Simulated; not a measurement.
# CuPd: straining the crystal, uniaxial strain along c

An exercise on one series of results from a longer session: the logs are not shown, and one member is left open.

Computed with an electronic-structure code (DFT r2SCAN, scalar-relativistic, plane waves, PAW, unless a step's input says otherwise).

2 further runs of the same task are left out: 2 set aside as unsound or not needed.

### The structure to begin with

The structure is cubic, space group Pm-3m (No. 221). The conventional cell has a = 2.980 Å, b = 2.980 Å, c = 2.980 Å, α = 90.00°, β = 90.00°, γ = 90.00°. Cu (site symmetry m-3m) is surrounded by 8 Pd at 2.58 Å. Pd (site symmetry m-3m) has 8 Cu at 2.58 Å in its first shell of neighbours.

Structure file:

```
CELL_PARAMETERS angstrom
2.97984 0.00000 0.00000
0.00000 2.97984 0.00000
0.00000 0.00000 2.97984
ATOMIC_POSITIONS crystal
Cu 0.00000 0.00000 0.00000
Pd 0.50000 0.50000 0.50000
```

This cell was relaxed beforehand with the same method: volume 13.23 Å³/atom, gap on the mesh none (metal).

The unstrained cell comes from an earlier run at this level (2 atoms, E(σ→0) -13617.2357 eV, gap none (metal)).

Set-up of the first run:

The input, input.yaml:

```yaml
crystal:
  lattice:
    - [2.9872858727, 0.0, 0.0]
    - [0.0, 2.9872858727, 0.0]
    - [0.0, 0.0, 2.9500379192]
  atoms:
    - { symbol: Cu, position: [0.0, 0.0, 0.0] }
    - { symbol: Pd, position: [0.5, 0.5, 0.5] }
basis:
  ecutwfc: 500
kpoints:
  mp_grid: { grid: [18, 18, 18] }
hamiltonian:
  xc: r2scan
scf:
  occupations: { method: gaussian, width: 0.1 }
output:
  forces: true
  stress: true
  eigenvalues: true
  write_density: true
  write_potential: true
  elf: true
  volumetric_format: npy
relax:
  adjacent_minimum: "off"
  f_tol: 0.008
  max_steps: 40
  cell: { stress_tol: 0.015, fix: [c, angles] }
```

Run with:

```bash
$ dft run input.yaml --threads 1 --pin off --max-ram 2560MiB --backend cpu --events-out ev --progress --plain --runs-dir out
```

Steps of the session up to this table: The cell strained by -1.0 %; The cell strained by +1.0 %; The cell strained by -2.0 %; The cell strained by +2.0 %; The cell strained by -3.0 %; At +3.0 %.

One table of the session follows, with a row left open; its other results are not shown here.

It belongs to the step «Energy and stress against strain (a metal throughout)». Lengths are those of the vectors of the cell that was run; stresses in GPa:

| strain (%) | ΔE (meV/atom) | a (Å) | b (Å) | c (Å) |
| --- | --- | --- | --- | --- |
| -3.0 | 1.9 | 3.022 | 3.022 | 2.890 |
| -2.0 | ? | ? | ? | ? |
| -1.0 | 0.2 | 2.994 | 2.994 | 2.950 |
| +0.0 | 0.0 | 2.980 | 2.980 | 2.980 |
| +1.0 | 0.2 | 2.967 | 2.967 | 3.010 |
| +2.0 | 0.7 | 2.953 | 2.953 | 3.039 |
| +3.0 | 1.4 | 2.940 | 2.940 | 3.069 |

Estimate the missing values for strain (%) = -2.0.

Worked estimate for «ΔE (meV/atom)». A straight line through the neighbours (-3.0, 1.9) and (-1.0, 0.2) gives 1.9 + (0.2 − 1.9) × (-2.0 + 3.0) / (-1.0 + 3.0) = 1.0; a parabola fitted to 3 rows on both sides gives 0.8.

The run gave: ΔE (meV/atom): 0.8; a (Å): 3.008; b (Å): 3.008; c (Å): 2.920. In «ΔE (meV/atom)» the line misses by +0.2 and the parabola by 0.0.

ΔE is over the unstrained cell. Stress in GPa, positive in compression, on the Cartesian axes of the input. 

Wall time of the runs with 2 atoms in the input: r2SCAN single point, 30 s; r2SCAN cell relaxation (7 runs), 54 s to 7.2 min each. They ran on one thread of Arm Neoverse N1. Each time covers all that its run computed. The hosts were shared, and the program was a development build.
